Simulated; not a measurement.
# LiHPd (P4/mmm): further runs

One crystal, LiHPd, is run at these levels: r2SCAN+D4, r2SCAN+rVV10; tasks: relaxation of cell and atoms.

Program: an electronic-structure code. These are calculated values, not measurements. Logs are shortened: lines on timing, memory, paths and dates and some standing lists are left out, and cuts for length are marked.

## Step 1: Starting point

Symmetry: P4/mmm, No. 123, tetragonal system. Conventional cell: a = 2.779 Å, b = 2.779 Å, c = 3.904 Å, α = 90.00°, β = 90.00°, γ = 90.00°. Pd (site symmetry 4/mmm) has 4 H at 1.97 Å as nearest neighbours. Around Li (site symmetry 4/mmm) lie 2 H at 1.95 Å. H (site symmetry 4/mmm) is surrounded by 2 Li at 1.95 Å and 4 Pd at 1.97 Å.

The cell comes from a database or a generator and needn't be the stable form of this composition.

## Step 2: Relaxation of cell and atoms, r2SCAN+D4

Input file input.yaml:

```yaml
crystal:
  lattice:
    - [2.7794667, 0.0, 0.0]
    - [0.0, 2.7794667, 0.0]
    - [0.0, 0.0, 3.90431543]
  atoms:
    - { symbol: Pd, position: [0.0, 0.0, 0.0] }
    - { symbol: Li, position: [0.5, 0.5, 0.5] }
    - { symbol: H, position: [0.5, 0.5, 0.0] }
hamiltonian:
  xc: r2scan
  pseudopotentials: { kind: paw }
  dispersion: d4
kpoints:
  mp_grid: { grid: [10, 10, 7] }
scf:
  occupations: { method: fermi_dirac, width: 0.05 }
output:
  forces: true
  stress: true
  eigenvalues: true
  write_density: true
  write_potential: true
  elf: true
  volumetric_format: npy
relax:
  f_tol: 0.01
  max_steps: 40
  cell: { stress_tol: 0.05 }
```

Potentials or basis: built-in PAW.

The run is started by

```bash
dft run input.yaml --threads 2 --pin off --max-ram 5632MiB --backend cpu --events-out ev --progress --plain --runs-dir out
```

Log:

```text
Warning: RAYON_NUM_THREADS=2 ignored (pool sized by the plan → 2); use --threads N
Engine: dft, aarch64-unknown-linux-gnu
Pseudopotentials: kind: paw
Pseudopotential: Pd, paw, valence charge 18, recommended cutoff 500 eV (meta_gga), Pd.paw
Pseudopotential: Li, paw, valence charge 3, recommended cutoff 500 eV (meta_gga), Li.paw
Pseudopotential: H, paw, valence charge 1, recommended cutoff 500 eV (meta_gga), H.paw
Functional definition: r2SCAN
  parameter k0 = 0.174
  parameter k1 = 0.065
  parameter a1 = 4.9479
  exchange = r2scan_x(k0 = k0, k1 = k1, a1 = a1)
  correlation = r2scan_c
Crystal: 3 atoms, lattice volume = 30.163 Å³
Basis set: ecut = 500 eV, 767 PW (Γ), exchange–correlation on 96×96×120 points (64 copies of the dense FFT grid, shifted against one another)
Bands: 15, of which v1, the nominal top of the filled ones, is band 11 counted from 1 (10 counted from 0)
Symmetry: 16 space group operations
Space group: P4/mmm (ITA 123), of the structure as read, at distance tolerance 3.1e-5 Å
k-points: 84 of 700
Non-local potential: Pd, projectors of the file, l = 0: 2, l = 1: 2, l = 2: 2, l = 3: 1
Non-local potential: Li, projectors of the file, l = 0: 3, l = 1: 2, l = 2: 1
Non-local potential: H, projectors of the file, l = 0: 2, l = 1: 1
PAW form: soft (Blöchl's): semilocal exchange-correlation on the pseudo side does not see the compensation charge
PAW frozen core: Pd, regenerated for the run's functional (the file was generated under x = pbe(κ = 0.804, μ = 0.2195149727645171), c = pbe(β = 0.06672455060314922))
PAW one-centre angular grid: Pd, 590 points (default); XC on 160 Gauss nodes
PAW one-centre angular grid: Li, 302 points (default); XC on 327 of its mesh's 2665 points in the sphere
PAW one-centre angular grid: H, 302 points (default); XC on 160 Gauss nodes
Initial density: superposition of atomic densities (neutral atoms: chi_scale 0, normalization atom), corrected by the library's trained network
Initial wavefunctions: pseudopotential atomic-orbital guess
Functional: x = r2scan, c = r2scan; τ floored in thin density (d = 2e-4 eV/Å³)
SCF iter   1: F=—  HF=-7208.261115 eV  |F-HF|=—  |Δ(HF+E_count)|=         —  Δρ=1.26e-2  dr2=4.12e-2  dr2_τ=1.20e-2  ethr=1.77e-3  ⟨swp⟩=5.7  Hψ=6284  notcnv=0
preconditioner: auto → none  [metal: Δε(μ)=0.050 eV  Ē_g=10.533 eV  σ=0.050 eV  W_gap=0.24  n_scr=6 (ndim 8)  ℏωp=23.4 eV  f_vac=0.000  D(μ)=0.67/eV (n_scr^D=2)  sad-step TF]
SCF iter   2: F=—  HF=-7208.288729 eV  |F-HF|=—  |Δ(HF+E_count)|=   2.76e-2  Δρ=6.29e-3  dr2=7.95e-3  dr2_τ=6.70e-4  ethr=1.87e-4  ⟨swp⟩=2.6  Hψ=2686  notcnv=0  defer=7
SCF iter   3: F=—  HF=-7208.288175 eV  |F-HF|=—  |Δ(HF+E_count)|=   5.54e-4  Δρ=1.84e-3  dr2=1.01e-3  dr2_τ=9.11e-5  ethr=3.61e-5  ⟨swp⟩=3.0  Hψ=2491  notcnv=0  defer=7
SCF iter   4: F=—  HF=-7208.288086 eV  |F-HF|=—  |Δ(HF+E_count)|=   8.87e-5  Δρ=3.30e-4  dr2=3.74e-5  dr2_τ=4.21e-6  ethr=4.58e-6  ⟨swp⟩=2.0  Hψ=1583  notcnv=0  defer=7
SCF iter   5: F=—  HF=-7208.288100 eV  |F-HF|=—  |Δ(HF+E_count)|=   1.43e-5  Δρ=9.23e-5  dr2=2.94e-6  dr2_τ=2.62e-7  ethr=1.70e-7  ⟨swp⟩=2.2  Hψ=1617  notcnv=0  defer=7
SCF iter   6: F=—  HF=-7208.288102 eV  |F-HF|=—  |Δ(HF+E_count)|=   1.33e-6  Δρ=3.79e-5  dr2=3.45e-7  dr2_τ=2.06e-8  ethr=1.34e-8  ⟨swp⟩=2.0  Hψ=1704  notcnv=0  defer=7
SCF iter   7: F=-7208.288102 eV  HF=-7208.288102 eV  |F-HF|=1.81e-8  |Δ(HF+E_count)|=   1.07e-7  Δρ=9.74e-6  dr2=2.12e-8  dr2_τ=9.52e-10  ethr=4.55e-10  ⟨swp⟩=8.6  Hψ=7700  notcnv=0
SCF 1 converged in 7 iterations: F = -7208.288102 eV  dr2 = 2.12e-8
relax step   1: F+E_penalty+E_count = -7208.28810193 eV  Δ(F+E_penalty+E_count) = +0.000e0 eV  max|allowed force component| = 1.249e-30 eV/Å  Δτ_max = 0.0000 Å  P = -1.242 GPa  Ω = 30.163 Å³  (7 SCF iters, dr2 threshold 1.00e-7 eV, accepted)
Crystal: 3 atoms, lattice volume = 29.712 Å³
Basis set: ecut = 500 eV, 727 PW (Γ), exchange–correlation on 96×96×120 points (64 copies of the dense FFT grid, shifted against one another)
Initial density: handed on by an earlier stage of this run
Initial wavefunctions: those handed on with the density
iter 1 solved again at ethr=2.60e-5 eV; its pass at ethr=3.10e-3 eV (dr2=5.73e-3 eV) is discarded
SCF iter   1: F=—  HF=-7208.282686 eV  |F-HF|=—  |Δ(HF+E_count)|=         —  Δρ=3.41e-3  dr2=5.37e-3  dr2_τ=4.91e-3  ethr=2.60e-5  ⟨swp⟩=1.0  Hψ=7796  notcnv=0
preconditioner: auto → none  [metal: Δε(μ)=0.022 eV  Ē_g=10.574 eV  σ=0.050 eV  W_gap=0.11  n_scr=6 (ndim 8)  ℏωp=23.6 eV  f_vac=0.000  D(μ)=0.63/eV (n_scr^D=2)]
SCF iter   2: F=—  HF=-7208.291432 eV  |F-HF|=—  |Δ(HF+E_count)|=   8.75e-3  Δρ=4.70e-3  dr2=7.26e-3  dr2_τ=5.72e-4  ethr=2.44e-5  ⟨swp⟩=2.0  Hψ=2425  notcnv=0
SCF iter   3: F=—  HF=-7208.289893 eV  |F-HF|=—  |Δ(HF+E_count)|=   1.54e-3  Δρ=1.27e-3  dr2=3.32e-4  dr2_τ=1.53e-5  ethr=2.44e-5  ⟨swp⟩=2.5  Hψ=1649  notcnv=0
SCF iter   4: F=—  HF=-7208.289868 eV  |F-HF|=—  |Δ(HF+E_count)|=   2.49e-5  Δρ=8.79e-4  dr2=1.90e-4  dr2_τ=6.14e-6  ethr=1.51e-6  ⟨swp⟩=2.0  Hψ=2149  notcnv=0
SCF iter   5: F=—  HF=-7208.289839 eV  |F-HF|=—  |Δ(HF+E_count)|=   2.83e-5  Δρ=3.49e-4  dr2=2.89e-5  dr2_τ=9.85e-7  ethr=8.63e-7  ⟨swp⟩=1.1  Hψ=1288  notcnv=0
SCF iter   6: F=—  HF=-7208.289835 eV  |F-HF|=—  |Δ(HF+E_count)|=   3.97e-6  Δρ=9.27e-5  dr2=2.14e-6  dr2_τ=5.57e-8  ethr=1.31e-7  ⟨swp⟩=2.1  Hψ=2052  notcnv=0
SCF iter   7: F=-7208.289835 eV  HF=-7208.289835 eV  |F-HF|=6.97e-8  |Δ(HF+E_count)|=   2.35e-7  Δρ=2.18e-5  dr2=1.19e-7  dr2_τ=2.73e-9  ethr=1.36e-9  ⟨swp⟩=5.8  Hψ=7209  notcnv=0
SCF 2 converged in 7 iterations: F = -7208.289835 eV  dr2 = 1.19e-7
relax step   2: F+E_penalty+E_count = -7208.28983516 eV  Δ(F+E_penalty+E_count) = -1.733e-3 eV  max|allowed force component| = 1.348e-30 eV/Å  Δτ_max = 0.0000 Å  P = +0.526 GPa  Ω = 29.712 Å³  energy of the carried Pulay correction = +4.224e-4 eV  (7 SCF iters, dr2 threshold 3.00e-7 eV, accepted)
Crystal: 3 atoms, lattice volume = 29.848 Å³
iter 1 solved again at ethr=2.06e-6 eV; its pass at ethr=3.10e-3 eV (dr2=4.54e-4 eV) is discarded
SCF iter   1: F=—  HF=-7208.289303 eV  |F-HF|=—  |Δ(HF+E_count)|=         —  Δρ=1.04e-3  dr2=4.99e-4  dr2_τ=4.33e-4  ethr=2.06e-6  ⟨swp⟩=2.0  Hψ=7524  notcnv=0
preconditioner: auto → none  [metal: Δε(μ)=0.003 eV  Ē_g=10.540 eV  σ=0.050 eV  W_gap=0.01  n_scr=6 (ndim 8)  ℏωp=23.5 eV  f_vac=0.000  D(μ)=0.66/eV (n_scr^D=2)]
SCF iter   2: F=—  HF=-7208.290111 eV  |F-HF|=—  |Δ(HF+E_count)|=   8.08e-4  Δρ=1.46e-3  dr2=7.09e-4  dr2_τ=5.53e-5  ethr=2.06e-6  ⟨swp⟩=2.0  Hψ=2093  notcnv=0
SCF iter   3: F=—  HF=-7208.289961 eV  |F-HF|=—  |Δ(HF+E_count)|=   1.50e-4  Δρ=4.23e-4  dr2=3.92e-5  dr2_τ=1.68e-6  ethr=2.06e-6  ⟨swp⟩=2.3  Hψ=1624  notcnv=0
SCF iter   4: F=—  HF=-7208.289958 eV  |F-HF|=—  |Δ(HF+E_count)|=   2.61e-6  Δρ=3.35e-4  dr2=2.78e-5  dr2_τ=9.33e-7  ethr=1.78e-7  ⟨swp⟩=2.0  Hψ=2173  notcnv=0
SCF iter   5: F=—  HF=-7208.289954 eV  |F-HF|=—  |Δ(HF+E_count)|=   4.40e-6  Δρ=1.38e-4  dr2=4.59e-6  dr2_τ=1.61e-7  ethr=1.26e-7  ⟨swp⟩=1.0  Hψ=1260  notcnv=0
SCF iter   6: F=—  HF=-7208.289953 eV  |F-HF|=—  |Δ(HF+E_count)|=   6.94e-7  Δρ=3.83e-5  dr2=3.71e-7  dr2_τ=9.91e-9  ethr=2.09e-8  ⟨swp⟩=2.0  Hψ=1973  notcnv=0
SCF iter   7: F=-7208.289953 eV  HF=-7208.289953 eV  |F-HF|=1.07e-8  |Δ(HF+E_count)|=   5.00e-8  Δρ=8.12e-6  dr2=1.70e-8  dr2_τ=3.81e-10  ethr=1.36e-9  ⟨swp⟩=7.0  Hψ=6361  notcnv=0
SCF 3 converged in 7 iterations: F = -7208.289953 eV  dr2 = 1.70e-8
relax step   3: F+E_penalty+E_count = -7208.28995305 eV  Δ(F+E_penalty+E_count) = -1.179e-4 eV  max|allowed force component| = 3.421e-29 eV/Å  Δτ_max = 0.0000 Å  P = -0.005 GPa  Ω = 29.848 Å³  energy of the carried Pulay correction = +2.943e-4 eV  (7 SCF iters, dr2 threshold 3.00e-7 eV, accepted)
Initial wavefunctions: pseudopotential atomic-orbital guess (no wavefunctions were taken with the density)
iter 1 solved again at ethr=1.18e-8 eV; its pass at ethr=3.10e-3 eV (dr2=2.60e-6 eV) is discarded
SCF iter   1: F=—  HF=-7208.289668 eV  |F-HF|=—  |Δ(HF+E_count)|=         —  Δρ=4.08e-5  dr2=8.52e-8  dr2_τ=4.48e-7  ethr=1.18e-8  ⟨swp⟩=3.5  Hψ=9613  notcnv=0
preconditioner: auto → none  [metal: Δε(μ)=0.000 eV  Ē_g=10.552 eV  σ=0.050 eV  W_gap=0.00  n_scr=6 (ndim 8)  ℏωp=23.5 eV  f_vac=0.000  D(μ)=0.65/eV (n_scr^D=2)]
SCF iter   2: F=—  HF=-7208.289668 eV  |F-HF|=—  |Δ(HF+E_count)|=   1.53e-7  Δρ=2.18e-5  dr2=6.12e-8  dr2_τ=2.12e-8  ethr=3.87e-10  ⟨swp⟩=2.0  Hψ=2154  notcnv=0
SCF iter   3: F=—  HF=-7208.289668 eV  |F-HF|=—  |Δ(HF+E_count)|=   2.36e-8  Δρ=1.40e-5  dr2=4.81e-8  dr2_τ=6.61e-9  ethr=2.78e-10  ⟨swp⟩=2.0  Hψ=1737  notcnv=0
SCF iter   4: F=—  HF=-7208.289668 eV  |F-HF|=—  |Δ(HF+E_count)|=   3.20e-9  Δρ=1.99e-6  dr2=2.37e-10  dr2_τ=2.59e-10  ethr=2.19e-10  ⟨swp⟩=2.5  Hψ=1932  notcnv=0
SCF iter   5: F=-7208.289668 eV  HF=-7208.289668 eV  |F-HF|=1.00e-11  |Δ(HF+E_count)|=  5.90e-10  Δρ=3.65e-7  dr2=1.03e-11  dr2_τ=1.10e-11  ethr=1.00e-12  ⟨swp⟩=4.0  Hψ=6212  notcnv=0
SCF 4 converged in 5 iterations: F = -7208.289668 eV  dr2 = 1.03e-11
relax step   4: F+E_penalty+E_count = -7208.28966760 eV  Δ(F+E_penalty+E_count) = +2.855e-4 eV  max|allowed force component| = 3.827e-29 eV/Å  Δτ_max = 0.0000 Å  P = -0.010 GPa  Ω = 29.848 Å³  stress off target by 2.54e-2 GPa  SCF on the basis re-selected at this cell (its energy is not comparable with the rows above)  (5 SCF iters)
basis re-selected at this cell: Δ(F+E_penalty+E_count) = +2.855e-4 eV, ΔP = -0.005 GPa vs the last step (what re-selecting the basis moved, of the pressure what is left beyond the Pulay correction that the steps carried, after the strain that the cell walked since its last selection, with what the two solves' SCF thresholds leave and, on support functions, any second-order correction that the steps lacked; it is no measure of the basis error at this ecutwfc). This SCF's stress stands 2.54e-2 GPa from its target on what of the cell is left free (relax.cell.stress_tol is 5.00e-2 GPa) and its largest allowed force component is 3.83e-29 eV/Å (relax.f_tol is 1.00e-2 eV/Å): within both
SCF converged after 5 iterations
Free energy (F): -7208.289668 eV
Harris-Foulkes:  -7208.289668 eV  (|F-HF|=1.00e-11)
Internal energy: -7208.284785 eV  (E = F + TS)
E sigma→0 (E₀):  -7208.287226 eV
Entropy (-TS):   -0.004883 eV (-1.628 meV/atom)
Fermi energy:    11.840946 eV
--- Per-component energies (eV) ---
  E_band       = -371.035676
  E_kinetic    = 552.785643
  E_local      = -2719.429252  (includes V_loc(G=0)·N_el)
  E_nonlocal   = 185.372479
  E_hartree    = 1109.086634
  E_xc         = -180.732253
  E_vxc        = -262.439673  (∫ρ·V_xc dr)
  E_paw        = -3794.690518  (= ΣΔE_a)
  E_vpaw       = -364.817604  (= ΣTr[D̂ρ^β])
  E_aug_tail   = -0.000323  (compensation charges beyond the density's cutoff)
  E_vtau       = 19.319698  (kinetic-family band-sum trace: ∫τ·v_τ [+ j·A + Jᵃ·Aᵃ] dr)
  E_ewald      = -2359.959732
  E_disp       = -0.265377  (pairwise vdW)
  E_core_change = -0.452087  (= ΣΔE_core)
  E_smearing   = -0.004883  (= −TS)
  E_closure    = -0.000000  (closes the sum)
  Σ components = -7208.289668   (vs F -7208.289668, Δ=0.00e0)
--- Forces (eV/Å), atoms counted from 1 ---
  atom   1  Pd     0.00000000     0.00000000     0.00000000
  atom   2  Li    -0.00000000     0.00000000     0.00000000
  atom   3  H     -0.00000000     0.00000000    -0.00000000
  max |Σ_I F_I| component: 3.55e-29 eV/Å
--- Stress (GPa, compression-positive) ---
       -0.025438      -0.000000      -0.000000
       -0.000000      -0.025438      -0.000000
       -0.000000      -0.000000       0.022241
  P = ⅓ Tr σ = -0.0095 GPa (-0.095 kbar)
--- Band table (eV; the first three rows and the last of 84) ---
  k-point 0: bands = ["-75.4561", "-40.2913", "-40.2913", "-40.2903", "-35.8621", "1.9029", "6.6200", "7.1175", "9.5294", "9.5294", "10.0158", "13.2973", "17.5109", "22.7954", "22.7954"]
  k-point 1: bands = ["-75.4561", "-40.2913", "-40.2913", "-40.2913", "-35.8615", "1.9254", "6.6269", "7.2762", "9.5032", "9.5032", "10.0164", "12.5459", "18.4381", "23.0946", "23.0946"]
  k-point 2: bands = ["-75.4561", "-40.2934", "-40.2913", "-40.2913", "-35.8602", "1.9738", "6.6425", "7.7667", "9.4455", "9.4455", "10.0182", "11.1498", "20.3135", "23.9565", "23.9565"]
  k-point 83: bands = ["-75.4179", "-40.4934", "-40.4934", "-40.2500", "-35.8248", "3.0469", "7.4993", "7.4993", "9.6381", "11.1357", "16.1117", "16.1117", "16.3541", "17.8795", "19.0881"]
--- Relaxed structure (3 steps of the walk, 3 accepted, 1 SCFs on fresh bases) ---
  F+E_penalty+E_count = -7208.28966760 eV   max|allowed force component| = 3.827e-29 eV/Å   (the final SCF, on the basis selected at the relaxed cell)
  cell:  # Å, volume = 29.8480 Å³
    - [2.7659326563522537, 4.2991838767375765e-35, 0.0]
    - [4.2991838767375765e-35, 2.7659326563522537, 0.0]
    - [0.0, 0.0, 3.901499290446277]
  atoms:
    - { symbol: Pd, position: [-5.638944338122071e-37, -6.541175432221602e-37, 0.0] }
    - { symbol: Li, position: [0.5, 0.5, 0.5000000000000001] }
    - { symbol: H, position: [0.5, 0.5, 0.0] }
```

It took 13 s on 2 threads of Arm Neoverse V2, shared host; peak memory 0.42 GiB.

What came out:

- Free energy: -7208.2897 eV
- Relaxed volume: 9.95 Å³/atom
- Relaxed cell: a = 2.766 Å, b = 2.766 Å, c = 3.901 Å, α = 90.00°, β = 90.00°, γ = 90.00°
- Space group after relaxing (to 0.05 Å): P4/mmm (No. 123)
- Energy gained by relaxing: 0.5 meV/atom
- Ionic steps: 4
- Pressure after relaxing: 0.0 GPa
- Band gap on the k mesh: none (metal or under the smearing width)

Step by step:
| step | energy change (eV) | largest force (eV/Å) | volume (Å³) |
| --- | --- | --- | --- |
| 1 | 0.0000 | 0.0000 | 30.16 |
| 2 | -0.0017 | 0.0000 | 29.71 |
| 3 | -0.0019 | 0.0000 | 29.85 |
| 4 | -0.0016 | 0.0000 | 29.85 |

Final structure:
```xyz
3
Lattice="2.7659 0.0000 0.0000 0.0000 2.7659 0.0000 0.0000 0.0000 3.9015" Properties=species:S:1:pos:R:3 pbc="T T T"
Pd    0.0000    0.0000    0.0000
Li    1.3830    1.3830    1.9507
H     1.3830    1.3830    0.0000
```

Caveat: the plane-wave basis is chosen anew once the cell has moved, so the energies of steps on either side of that aren't comparable; pairwise dispersion overbinds metals, which lowers pressure and volume; the PAW data sets come from PBE, with cores solved anew for the run's functional, which leaves a small shift of forces and pressure.

(Continued in part 2 of 2.)
